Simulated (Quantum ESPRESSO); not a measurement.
# InTe (Fm-3m) in Quantum ESPRESSO: further runs

Aim: see how the results for InTe move with the level of theory and the settings. Levels: PBE, RPBE. Tasks: band structure.

All numbers are computed with Quantum ESPRESSO 7.5; they aren't measurements. Logs are shortened: lines on timing, memory, paths and dates and some standing lists are left out, and cuts for length are marked.

## Step 1: Starting point

The structure is cubic, space group Fm-3m (No. 225). The conventional cell has a = 6.160 Å, b = 6.160 Å, c = 6.160 Å, α = 90.00°, β = 90.00°, γ = 90.00°. Around Te (site symmetry m-3m) lie 6 In at 3.08 Å. In (site symmetry m-3m) is surrounded by 6 Te at 3.08 Å.

## Step 2: Band structure, PBE

The input, pw.in:

```
&CONTROL
  calculation = 'scf'
  prefix = 'pwscf'
  outdir = './tmp'
  pseudo_dir = './pseudo'
  tprnfor = .true.
  tstress = .true.
  disk_io = 'low'
/
&SYSTEM
  ibrav = 0
  A = 4.35577777
  nat = 2
  ntyp = 2
  ecutwfc = 70
  nbnd = 22
  occupations = 'smearing'
  smearing = 'fd'
  degauss = 0.00367493
/
&ELECTRONS
  conv_thr = 4d-10
  electron_maxstep = 120
  mixing_beta = 0.5
/
ATOMIC_SPECIES
Te   127.6000 Te_ONCV_PBE-1.2.upf
In   114.8180 In_ONCV_PBE-1.2.upf
CELL_PARAMETERS alat
   0.0000000000    0.7071067815    0.7071067815
   0.7071067815    0.0000000000    0.7071067815
   0.7071067815    0.7071067815    0.0000000000
ATOMIC_POSITIONS alat
Te     0.7071067815    0.7071067815    0.7071067815
In     0.0000000000    0.0000000000    0.0000000000
K_POINTS automatic
8 8 8 0 0 0
```

The input, bands.in:

```
&CONTROL
  calculation = 'bands'
  prefix = 'pwscf'
  outdir = './tmp'
  pseudo_dir = './pseudo'
  disk_io = 'low'
  verbosity = 'high'
/
&SYSTEM
  ibrav = 0
  A = 4.35577777
  nat = 2
  ntyp = 2
  ecutwfc = 70
  nbnd = 22
  occupations = 'smearing'
  smearing = 'fd'
  degauss = 0.00367493
/
&ELECTRONS
  conv_thr = 1d-08
  electron_maxstep = 120
  mixing_beta = 0.5
  diago_full_acc = .true.
  startingwfc = 'random'
/
ATOMIC_SPECIES
Te   127.6000 Te_ONCV_PBE-1.2.upf
In   114.8180 In_ONCV_PBE-1.2.upf
CELL_PARAMETERS alat
   0.0000000000    0.7071067815    0.7071067815
   0.7071067815    0.0000000000    0.7071067815
   0.7071067815    0.7071067815    0.0000000000
ATOMIC_POSITIONS alat
Te     0.7071067815    0.7071067815    0.7071067815
In     0.0000000000    0.0000000000    0.0000000000
K_POINTS crystal
60
 0.0000000000  0.0000000000  0.0000000000 1
 0.0625000000  0.0000000000  0.0625000000 1
 0.1250000000  0.0000000000  0.1250000000 1
 0.1875000000  0.0000000000  0.1875000000 1
 0.2500000000  0.0000000000  0.2500000000 1
 0.3125000000  0.0000000000  0.3125000000 1
 0.3750000000  0.0000000000  0.3750000000 1
 0.4375000000  0.0000000000  0.4375000000 1
 0.5000000000  0.0000000000  0.5000000000 1
 0.5000000000  0.0625000000  0.5625000000 1
 0.5000000000  0.1250000000  0.6250000000 1
 0.5000000000  0.1875000000  0.6875000000 1
 0.5000000000  0.2500000000  0.7500000000 1
 0.4375000000  0.3125000000  0.7500000000 1
 0.3750000000  0.3750000000  0.7500000000 1
 0.3375000000  0.3375000000  0.6750000000 1
 0.3000000000  0.3000000000  0.6000000000 1
 0.2625000000  0.2625000000  0.5250000000 1
 0.2250000000  0.2250000000  0.4500000000 1
 0.1875000000  0.1875000000  0.3750000000 1
 0.1500000000  0.1500000000  0.3000000000 1
 0.1125000000  0.1125000000  0.2250000000 1
 0.0750000000  0.0750000000  0.1500000000 1
 0.0375000000  0.0375000000  0.0750000000 1
 0.0000000000  0.0000000000  0.0000000000 1
 0.0625000000  0.0625000000  0.0625000000 1
 0.1250000000  0.1250000000  0.1250000000 1
 0.1875000000  0.1875000000  0.1875000000 1
 0.2500000000  0.2500000000  0.2500000000 1
 0.3125000000  0.3125000000  0.3125000000 1
 0.3750000000  0.3750000000  0.3750000000 1
 0.4375000000  0.4375000000  0.4375000000 1
 0.5000000000  0.5000000000  0.5000000000 1
 0.5250000000  0.4500000000  0.5250000000 1
 0.5500000000  0.4000000000  0.5500000000 1
 0.5750000000  0.3500000000  0.5750000000 1
 0.6000000000  0.3000000000  0.6000000000 1
 0.6250000000  0.2500000000  0.6250000000 1
 0.5833333333  0.2500000000  0.6666666667 1
 0.5416666667  0.2500000000  0.7083333333 1
 0.5000000000  0.2500000000  0.7500000000 1
 0.5000000000  0.2857142857  0.7142857143 1
 0.5000000000  0.3214285714  0.6785714286 1
 0.5000000000  0.3571428571  0.6428571429 1
 0.5000000000  0.3928571429  0.6071428571 1
 0.5000000000  0.4285714286  0.5714285714 1
 0.5000000000  0.4642857143  0.5357142857 1
 0.5000000000  0.5000000000  0.5000000000 1
 0.4821428571  0.4821428571  0.5357142857 1
 0.4642857143  0.4642857143  0.5714285714 1
 0.4464285714  0.4464285714  0.6071428571 1
 0.4285714286  0.4285714286  0.6428571429 1
 0.4107142857  0.4107142857  0.6785714286 1
 0.3928571429  0.3928571429  0.7142857143 1
 0.3750000000  0.3750000000  0.7500000000 1
 0.6250000000  0.2500000000  0.6250000000 1
 0.5937500000  0.1875000000  0.5937500000 1
 0.5625000000  0.1250000000  0.5625000000 1
 0.5312500000  0.0625000000  0.5312500000 1
 0.5000000000  0.0000000000  0.5000000000 1
```

Potentials or basis: SG15 PBE 1.2.

The run is started by

```bash
OMP_NUM_THREADS=1 pw.x -in pw.in > pw.out
OMP_NUM_THREADS=1 pw.x -in bands.in > bands.out
```

pw.out:

```text
This program is part of the open-source Quantum ESPRESSO suite
     for quantum simulation of materials; please cite
[... 9 lines left out ...]
     --------------------
     sticks:   dense  smooth     PW     G-vecs:    dense   smooth      PW
     Sum        1285    1285    379                30923    30923    4957

     Using Slab Decomposition

     bravais-lattice index     =            0
     lattice parameter (alat)  =       8.2312  a.u.
     unit-cell volume          =     394.3472 (a.u.)^3
     number of atoms/cell      =            2
     number of atomic types    =            2
     number of electrons       =        29.00
     number of Kohn-Sham states=           22
     kinetic-energy cutoff     =      70.0000  Ry
     charge density cutoff     =     280.0000  Ry
     scf convergence threshold =      4.0E-10
     mixing beta               =       0.5000
     number of iterations used =            8  plain     mixing
     Exchange-correlation= PBE
                           (   1   4   3   4   0   0   0)

     celldm(1)=   8.231227  celldm(2)=   0.000000  celldm(3)=   0.000000
     celldm(4)=   0.000000  celldm(5)=   0.000000  celldm(6)=   0.000000

     crystal axes: (cart. coord. in units of alat)
               a(1) = (   0.000000   0.707107   0.707107 )
               a(2) = (   0.707107   0.000000   0.707107 )
               a(3) = (   0.707107   0.707107   0.000000 )

     reciprocal axes: (cart. coord. in units 2 pi/alat)
               b(1) = ( -0.707107  0.707107  0.707107 )
               b(2) = (  0.707107 -0.707107  0.707107 )
               b(3) = (  0.707107  0.707107 -0.707107 )

     PseudoPot. # 1 for Te read from file:
     Te_ONCV_PBE-1.2.upf
     Pseudo is Norm-conserving, Zval = 16.0
     Generated using ONCVPSP code by D. R. Hamann
     Using radial grid of  602 points,  6 beta functions with:
                l(1) =   0
                l(2) =   0
                l(3) =   1
                l(4) =   1
                l(5) =   2
                l(6) =   2

     PseudoPot. # 2 for In read from file:
     In_ONCV_PBE-1.2.upf
     Pseudo is Norm-conserving, Zval = 13.0
     Generated using ONCVPSP code by D. R. Hamann
     Using radial grid of  602 points,  6 beta functions with:
                l(1) =   0
                l(2) =   0
                l(3) =   1
                l(4) =   1
                l(5) =   2
                l(6) =   2

     atomic species   valence    mass     pseudopotential
     Te               16.00   127.60000     Te( 1.00)
     In               13.00   114.81800     In( 1.00)

     48 Sym. Ops., with inversion, found

   Cartesian axes

     site n.     atom                  positions (alat units)
         1        Te     tau(   1) = (   0.7071068   0.7071068   0.7071068  )
         2        In     tau(   2) = (   0.0000000   0.0000000   0.0000000  )

     number of k points=    29  Fermi-Dirac smearing, width (Ry)=  0.0037
                       cart. coord. in units 2pi/alat
        k(    1) = (   0.0000000   0.0000000   0.0000000), wk =   0.0039062
        k(    2) = (   0.0883883   0.0883883  -0.0883883), wk =   0.0312500
        k(    3) = (   0.1767767   0.1767767  -0.1767767), wk =   0.0312500
        k(    4) = (   0.2651650   0.2651650  -0.2651650), wk =   0.0312500
        k(    5) = (  -0.3535534  -0.3535534   0.3535534), wk =   0.0156250
        k(    6) = (   0.1767767   0.0000000   0.0000000), wk =   0.0234375
[... 21 lines left out ...]
        k(   28) = (  -0.7071068   0.1767767   0.0000000), wk =   0.0468750
        k(   29) = (  -0.7071068   0.3535534   0.0000000), wk =   0.0234375

     Dense  grid:    30923 G-vectors     FFT dimensions: (  45,  45,  45)

     Initial potential from superposition of free atoms

     starting charge      28.8566, renormalised to      29.0000
     Starting wfcs are random

     Self-consistent Calculation

     iteration #  1     ecut=    70.00 Ry     beta= 0.50
     Davidson diagonalization with overlap
     ethr =  1.00E-02,  avg # of iterations =  9.1

     Threshold (ethr) on eigenvalues was too large:
     Diagonalizing with lowered threshold

     Davidson diagonalization with overlap
     ethr =  1.13E-04,  avg # of iterations =  5.0

     total energy              =    -279.40472593 Ry
     estimated scf accuracy    <       0.02241442 Ry

     iteration #  2     ecut=    70.00 Ry     beta= 0.50
     Davidson diagonalization with overlap
     ethr =  7.73E-05,  avg # of iterations =  2.5
[... 36 lines left out ...]
     total energy              =    -279.40889100 Ry
     estimated scf accuracy    <          2.4E-09 Ry

     iteration #  8     ecut=    70.00 Ry     beta= 0.50
     Davidson diagonalization with overlap
     ethr =  8.26E-12,  avg # of iterations =  2.1

     End of self-consistent calculation

          k = 0.0000 0.0000 0.0000 (  3839 PWs)   bands (ev):

   -26.0700 -26.0700 -26.0672 -26.0672 -26.0672  -3.7541  -3.7541  -3.7310
    -3.7310  -3.7310  -1.6268   8.7810   9.3739   9.3739   9.3739  16.3792
    16.3792  16.3792  16.5688  16.5688  16.5688  18.3328

          k = 0.0884 0.0884-0.0884 (  3864 PWs)   bands (ev):

   -26.0700 -26.0700 -26.0671 -26.0670 -26.0670  -3.7583  -3.7583  -3.7310
    -3.7277  -3.7277  -1.4978   7.3658   9.3927   9.3927  10.6028  15.3083
    15.4405  15.4405  16.7232  16.9731  16.9731  19.5933
[... 13 lines left out ...]
          k =-0.3536-0.3536 0.3536 (  3852 PWs)   bands (ev):

   -26.0698 -26.0698 -26.0667 -26.0662 -26.0662  -3.7869  -3.7869  -3.7329
    -3.7038  -3.7038  -0.4521   4.0098   9.6180   9.6180  12.1420  12.9658
    12.9658  13.1395  19.7585  20.8589  20.8589  21.5138

          k = 0.1768 0.0000 0.0000 (  3871 PWs)   bands (ev):

   -26.0700 -26.0699 -26.0672 -26.0669 -26.0669  -3.7699  -3.7516  -3.7337
    -3.7256  -3.7256  -1.4503   7.3741   9.0761   9.0761  11.1288  14.1756
    15.6564  16.1097  16.1097  17.8127  17.8127  19.3001

          k = 0.2652 0.0884-0.0884 (  3898 PWs)   bands (ev):

   -26.0700 -26.0698 -26.0672 -26.0666 -26.0666  -3.7896  -3.7553  -3.7344
    -3.7196  -3.7168  -1.1582   6.2427   8.8938   9.0742  11.5462  13.4755
    15.1691  15.5405  16.1840  18.4265  18.6450  20.7402
[... 19 lines left out ...]
          k =-0.0884-0.2652 0.2652 (  3887 PWs)   bands (ev):

   -26.0699 -26.0698 -26.0668 -26.0666 -26.0664  -3.7804  -3.7793  -3.7300
    -3.7160  -3.7129  -0.8796   5.3181   8.3926   9.7694  12.3311  12.9373
    13.4302  15.4593  17.5242  17.7449  20.0570  21.4484

          k = 0.0000-0.1768 0.1768 (  3885 PWs)   bands (ev):

   -26.0699 -26.0699 -26.0670 -26.0669 -26.0667  -3.7690  -3.7630  -3.7313
    -3.7245  -3.7205  -1.2877   6.5012   8.7461   9.6904  11.5619  14.0879
    14.2515  15.4670  16.9794  17.3130  18.3796  19.9660

          k = 0.3536 0.0000 0.0000 (  3928 PWs)   bands (ev):

   -26.0701 -26.0696 -26.0674 -26.0663 -26.0663  -3.8283  -3.7453  -3.7401
    -3.7115  -3.7115  -0.9283   6.2866   8.4545   8.4545  10.3156  14.6253
    14.7182  16.5672  16.5672  19.8717  19.9414  19.9414

          k = 0.4419 0.0884-0.0884 (  3912 PWs)   bands (ev):

   -26.0702 -26.0695 -26.0674 -26.0660 -26.0660  -3.8590  -3.7488  -3.7404
    -3.7056  -3.7023  -0.5343   5.5716   8.1161   8.2898   9.6045  14.5683
    15.6142  16.2064  16.8756  20.7883  20.8016  21.7058
[... 7 lines left out ...]
          k =-0.0884-0.4419 0.4419 (  3906 PWs)   bands (ev):

   -26.0700 -26.0695 -26.0666 -26.0662 -26.0660  -3.8465  -3.7732  -3.7246
    -3.7126  -3.7013  -0.1365   4.6384   7.0540   8.8799  10.6002  14.3695
    14.4457  16.7839  17.9952  19.4178  19.5741  22.8764

          k = 0.0000-0.3536 0.3536 (  3891 PWs)   bands (ev):

   -26.0699 -26.0697 -26.0666 -26.0663 -26.0663  -3.8120  -3.7804  -3.7232
    -3.7151  -3.7093  -0.4673   4.9257   7.3547   9.4579  11.5114  13.6248
    13.7248  16.0574  18.2231  18.8753  20.2439  21.3464

          k = 0.5303 0.0000 0.0000 (  3928 PWs)   bands (ev):

   -26.0704 -26.0694 -26.0676 -26.0657 -26.0657  -3.9062  -3.7465  -3.7390
    -3.6960  -3.6960  -0.2213   5.7757   7.9266   7.9266   8.0522  13.9848
    17.4334  17.4334  17.5040  20.7948  22.2483  22.4524

          k =-0.0884-0.6187 0.6187 (  3917 PWs)   bands (ev):

   -26.0704 -26.0693 -26.0675 -26.0656 -26.0656  -3.9203  -3.7446  -3.7432
    -3.6944  -3.6921   0.0542   5.6073   6.6371   7.9139   8.6594  14.2224
    17.0087  17.2360  18.4549  21.8501  22.1090  22.3312

          k = 0.0000-0.5303 0.5303 (  3907 PWs)   bands (ev):

   -26.0703 -26.0694 -26.0671 -26.0658 -26.0657  -3.8959  -3.7568  -3.7352
    -3.7021  -3.6949   0.0926   5.2660   6.1790   8.2548   9.5721  15.0421
    15.7768  16.8543  17.8097  20.3193  21.0967  23.2914

          k =-0.7071 0.0000 0.0000 (  3892 PWs)   bands (ev):

   -26.0705 -26.0692 -26.0676 -26.0655 -26.0655  -3.9423  -3.7492  -3.7364
    -3.6892  -3.6892   0.1587   5.7416   6.9916   7.7276   7.7276  13.7703
    17.9572  17.9572  19.1094  21.6050  23.1639  23.1642

          k = 0.3536 0.1768 0.0000 (  3893 PWs)   bands (ev):

   -26.0700 -26.0697 -26.0671 -26.0663 -26.0663  -3.8157  -3.7592  -3.7345
    -3.7118  -3.7111  -0.8092   5.6072   8.0797   9.1501  11.0247  13.9431
    14.8980  15.1697  17.0044  19.2392  20.4067  20.6140

          k =-0.2652-0.4419 0.6187 (  3896 PWs)   bands (ev):

   -26.0700 -26.0696 -26.0669 -26.0662 -26.0660  -3.8341  -3.7692  -3.7296
    -3.7114  -3.7029  -0.3832   4.8459   7.7077   8.6953  11.1421  13.3914
    15.1102  15.8408  17.4199  19.9389  20.6390  22.1560
[... 13 lines left out ...]
          k =-0.0884-0.4419 0.6187 (  3906 PWs)   bands (ev):

   -26.0702 -26.0694 -26.0669 -26.0661 -26.0656  -3.8861  -3.7613  -3.7309
    -3.7096  -3.6927   0.0492   5.1286   6.7046   7.4624  10.6017  14.1913
    15.6136  17.1926  18.0069  19.5206  22.1879  22.7612

          k = 0.0000-0.3536 0.5303 (  3894 PWs)   bands (ev):

   -26.0701 -26.0695 -26.0665 -26.0665 -26.0657  -3.8643  -3.7692  -3.7207
    -3.7191  -3.6964  -0.0484   4.9432   6.7748   7.9210  11.2524  13.3725
    16.1521  16.3605  18.3950  18.7438  21.0611  22.3030

          k =-0.7071 0.1768 0.0000 (  3908 PWs)   bands (ev):

   -26.0704 -26.0693 -26.0673 -26.0658 -26.0655  -3.9196  -3.7478  -3.7413
    -3.6989  -3.6892   0.1519   5.9611   5.9618   7.3244   9.4753  14.5397
    15.8349  18.2648  18.2716  20.8021  22.5530  23.2183

          k =-0.7071 0.3536 0.0000 (  3884 PWs)   bands (ev):

   -26.0702 -26.0694 -26.0666 -26.0666 -26.0655  -3.8926  -3.7633  -3.7210
    -3.7210  -3.6892   0.1449   5.5041   6.5617   6.5617  11.3289  13.5981
    16.3386  16.3386  19.2007  19.2007  22.9670  23.2777

     the Fermi energy is    11.1043 ev

!    total energy              =    -279.40889100 Ry
     estimated scf accuracy    <          2.0E-10 Ry
     smearing contrib. (-TS)   =      -0.00080460 Ry
     internal energy E=F+TS    =    -279.40808641 Ry

     The total energy is F=E-TS. E is the sum of the following terms:
     one-electron contribution =    -105.29135060 Ry
     hartree contribution      =      64.75748847 Ry
     xc contribution           =     -32.53847177 Ry
     ewald contribution        =    -206.33575251 Ry

     convergence has been achieved in   8 iterations

     Forces acting on atoms (cartesian axes, Ry/au):

     atom    1 type  1   force =     0.00000000   -0.00000000    0.00000000
     atom    2 type  2   force =     0.00000000   -0.00000000   -0.00000000

     Total force =     0.000000     Total SCF correction =     0.000000

     Computing stress (Cartesian axis) and pressure

          total   stress  (Ry/bohr**3)                   (kbar)     P=       30.84
   0.00020962   0.00000000   0.00000000           30.84        0.00        0.00
   0.00000000   0.00020962   0.00000000            0.00       30.84        0.00
  -0.00000000   0.00000000   0.00020962           -0.00        0.00       30.84

=------------------------------------------------------------------------------=
   JOB DONE.
=------------------------------------------------------------------------------=
```

It took 82 s on 1 thread of AMD EPYC 7B13 (Zen 3), shared host; peak memory 0.11 GiB.

What came out:

- Free energy: -3801.5516 eV
- Pressure: 3.1 GPa
- Band gap on the k mesh: none (metal or under the smearing width)

Levels at the corners of the path, in eV from the Fermi level:
```
point  band 13  band 14  band 15  band 16  band 17  band 18
    Γ    -1.73    -1.73    -1.73     5.27     5.27     5.27
    X    -4.11    -3.38    -3.38     2.67     6.85     6.85
    W    -4.54    -4.54     0.22     2.49     5.23     5.23
    K    -4.93    -2.85    -1.53     3.94     4.67     5.75
    Γ    -1.73    -1.73    -1.73     5.27     5.27     5.27
    L    -1.49    -1.49     1.04     1.86     1.86     2.04
    U    -4.93    -2.85    -1.53     3.94     4.67     5.75
    W    -4.54    -4.54     0.22     2.49     5.23     5.23
    L    -1.49    -1.49     1.04     1.86     1.86     2.04
    K    -4.93    -2.85    -1.53     3.94     4.67     5.75
    U    -4.93    -2.85    -1.53     3.94     4.67     5.75
    X    -4.11    -3.38    -3.38     2.67     6.85     6.85
```

Caveat: spin-orbit coupling is left out, which moves the levels of the heavy elements.

(Continued in part 2 of 2.)
